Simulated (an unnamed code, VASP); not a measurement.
RbCl: VASP beside the unnamed code

The input INCAR:

```
SYSTEM = RbCl
PREC = Accurate
ENCUT = 520
EDIFF = 1E-7
ISMEAR = -1
SIGMA = 0.05
LREAL = .FALSE.
LASPH = .TRUE.
NELM = 100
ALGO = Normal
ISIF = 2
LWAVE = .FALSE.
LCHARG = .FALSE.
GGA = PE
NBANDS = 15
```

File KPOINTS:

```
Automatic mesh
0
G
  7 7 7
  0 0 0
```

POSCAR

```
RbCl
1.0
    3.8827751984      0.0000000000      0.0000000000
    0.0000000000      3.8827751984      0.0000000000
    0.0000000000      0.0000000000      3.8827751984
Rb Cl
1 1
Direct
    0.0000000000      0.0000000000      0.0000000000
    0.5000000000      0.5000000000      0.5000000000
```

input.yaml

```yaml
crystal:
  lattice:
    - [3.8827751984, 0.0, 0.0]
    - [0.0, 3.8827751984, 0.0]
    - [0.0, 0.0, 3.8827751984]
  atoms:
    - { symbol: Rb, position: [0.0, 0.0, 0.0] }
    - { symbol: Cl, position: [0.5, 0.5, 0.5] }
hamiltonian:
  xc: pbe
  pseudopotentials: { kind: paw }
kpoints:
  mp_grid: { grid: [7, 7, 7] }
scf:
  occupations: { method: fermi_dirac, width: 0.05 }
output:
  forces: true
  stress: true
  eigenvalues: true
  write_density: true
  write_potential: true
  elf: true
  volumetric_format: npy
```

Change from the starting cell: volume scaled by 0.96.

Alike in both runs: task single point; functional PBE; k mesh 7 × 7 × 7; occupations fermi-dirac, width 0.05 eV; no spin polarisation.

|  | VASP | unnamed code |
| --- | --- | --- |
| version | VASP 6.6.1 | unnamed code |
| potentials or method | VASP PAW PBE potentials, release 64 (Rb_sv, Cl) | unnamed-code PAW |
| plane-wave cutoff (eV) | 520 | 420 |
| valence electrons in the cell | 16 | 16 |

|  | VASP | unnamed code | unnamed code less VASP |
| --- | --- | --- | --- |
| gap on the k mesh at the Fermi level (eV) | 5.18 | 5.18 | +0.002 |
| least direct gap on the mesh (eV) | 5.25 | 5.25 | +0.001 |
| pressure (GPa) | 1.9 | 1.9 | -0.02 |

Caveats: an odd mesh through Γ misses points on the zone boundary, where band edges often lie (VASP); odd divisions of the mesh miss points on the zone boundary, where band edges often lie, so the gap on the mesh can be too wide (unnamed code).

Cost of the runs:

|  | VASP | unnamed code |
| --- | --- | --- |
| wall time | not given | 2.3 s |
| run on | 1 core | 1 thread |
| processor | Intel Xeon Platinum 8559C (Emerald Rapids) | Intel Xeon at 2.3 GHz |
| launch command | `mpirun -np 1 vasp_std > vasp.out` | `dft run input.yaml --threads 1 --pin off --max-ram 3584MiB --backend cpu --events-out ev --progress --plain --runs-dir out` |

Each time is that of a single run on a shared host, so it is rough. A time includes anything else that the run computed. The unnamed code was a development build.
